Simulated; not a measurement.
Input and command of a calculation (plane waves; scalar-relativistic PAW potentials unless the input names others):

```yaml
crystal:
  lattice:
    - [3.9364224233, -4.22e-08, 0.0012083944]
    - [-5.97e-08, 5.566942227, 0.0003890395]
    - [-1.967729321, 1.3918452843, 1.6457992296]
  atoms:
    - { symbol: Au, position: [0.0, 0.5, 0.0], spin: 2.0 }
    - { symbol: Au, position: [0.0, 0.0, 0.0] }
basis:
  ecutwfc: 420
kpoints:
  mp_grid: { grid: [9, 6, 22] }
hamiltonian:
  xc: pbe
scf:
  occupations: { method: gaussian, width: 0.1 }
  max_iter: 80
output:
  forces: true
  eigenvalues: true
  stress: true
```

```bash
dft run input.yaml --threads 8 --pin off --max-ram 20480MiB --backend cpu --events-out ev --progress --plain --runs-dir out
```

**Question.** What will the program do with this input?

**Answer.** The program refuses it, because of a moment without spin polarisation (crystal.atoms[0].spin: not typed → 2.0). Without that key it is accepted.

Abridged log:
```
Error: inconsistent input (magnetization.spin_polarized): false but per-atom `spin:`, `per_species`, `initial_magnetization`, `magnetic_field`, or `spin_locking` is set
```